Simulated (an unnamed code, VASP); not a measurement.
One calculation of HgS, two programs

Contents of INCAR:

```
PREC = Accurate
ENCUT = 520
EDIFF = 1E-6
ISMEAR = 0
SIGMA = 0.025
LREAL = False
LASPH = True
NELM = 100
ALGO = Normal
ISIF = 2
LWAVE = False
LCHARG = False
GGA = PE
```

KPOINTS

```
regular mesh
0
Gamma
  8 8 8
```

Contents of POSCAR:

```
HgS
1.0
    0.0000000000      2.9258500000      2.9258500000
    2.9258500000      0.0000000000      2.9258500000
    2.9258500000      2.9258500000      0.0000000000
Hg S
1 1
Direct
    0.0000000000      0.0000000000      0.0000000000
    0.7500000000      0.7500000000      0.7500000000
```

Contents of input.yaml:

```yaml
crystal:
  lattice:
    - [0.0, 2.92585, 2.92585]
    - [2.92585, 0.0, 2.92585]
    - [2.92585, 2.92585, 0.0]
  atoms:
    - { symbol: Hg, position: [0.0, 0.0, 0.0] }
    - { symbol: S, position: [0.75, 0.75, 0.75] }
hamiltonian:
  xc: pbe
  pseudopotentials: { kind: paw }
kpoints:
  mp_grid: { grid: [8, 8, 8] }
scf:
  occupations: { method: gaussian, width: 0.025 }
output:
  forces: true
  stress: true
  eigenvalues: true
  write_density: true
  write_potential: true
  elf: true
  volumetric_format: npy
```

Measurements of this composition are mostly on another form, of space group No. 152.

Alike in both runs: task single point; functional PBE; k mesh 8 × 8 × 8; occupations gaussian, width 0.025 eV; no spin polarisation.

```csv
,VASP,unnamed code
version,VASP 6.6.1,unnamed code
potentials or method,"VASP PAW PBE potentials, release 64 (Hg, S)",unnamed-code PAW
plane-wave cutoff (eV),520,420
valence electrons in the cell,18,26
```

The unnamed code gave:

* gap on the k mesh at the Fermi level (eV): none
* pressure (GPa): 4.3

Q: Which values does VASP return?

A: gap on the k mesh at the Fermi level (eV): none; pressure (GPa): 4.7.

A gap of «none» marks a metal or a gap that the smearing closes. With one functional, cell and mesh, what is left measures potentials, basis and numerics. The two sets of potentials don't hold the same shells in valence.

The runs have no spin-orbit coupling, so splittings on Hg are missing.

How long it took:

- unnamed code: 2.5 s of wall time on 2 threads of an Intel Xeon at 2.5 GHz (Skylake/Cascade Lake), started by `dft run input.yaml --threads 2 --pin off --max-ram 5632MiB --backend cpu --events-out ev --progress --plain --runs-dir out`.

Each time is that of a single run on a shared host, so it is rough. A time includes anything else that the run computed. The unnamed code was a development build.
